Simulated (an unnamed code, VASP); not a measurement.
**ZrH2: VASP beside the unnamed code**

```
Zr H
1.0
     0.00000    2.40316    2.40316
     2.40316    0.00000    2.40316
     2.40316    2.40316    0.00000
Zr H
1 2
Cartesian
  0.0000 0.0000 0.0000
  1.2016 1.2016 1.2016
  3.6047 3.6047 3.6047
```

Alike in both runs: task relaxation of cell and atoms; functional PBE; k mesh 16 × 16 × 16; occupations gaussian, width 0.1 eV; no spin polarisation.

|  | VASP | unnamed code |
| --- | --- | --- |
| version | VASP 6.6.1 | unnamed code |
| potentials or method | VASP PAW PBE potentials, release 64 (Zr_sv, H) | scalar-relativistic, plane waves, PAW |
| plane-wave cutoff (eV) | 600 | 420 |
| valence electrons in the cell | 14 | 14 |

The unnamed code gave:

| Item | Value |
| --- | --- |
| gap on the k mesh at the Fermi level, each at its own relaxed structure (eV) | none |
| relaxed volume (Å³/atom) | 9.26 |
| relaxed cell length with the largest relative difference (Å) | 3.400 |

**Question.** Which values does VASP return?

**Answer.** gap on the k mesh at the Fermi level, each at its own relaxed structure (eV): none; relaxed volume (Å³/atom): 9.27; relaxed cell length with the largest relative difference (Å): 3.401.

A gap of «none» marks a metal or a gap that the smearing closes.
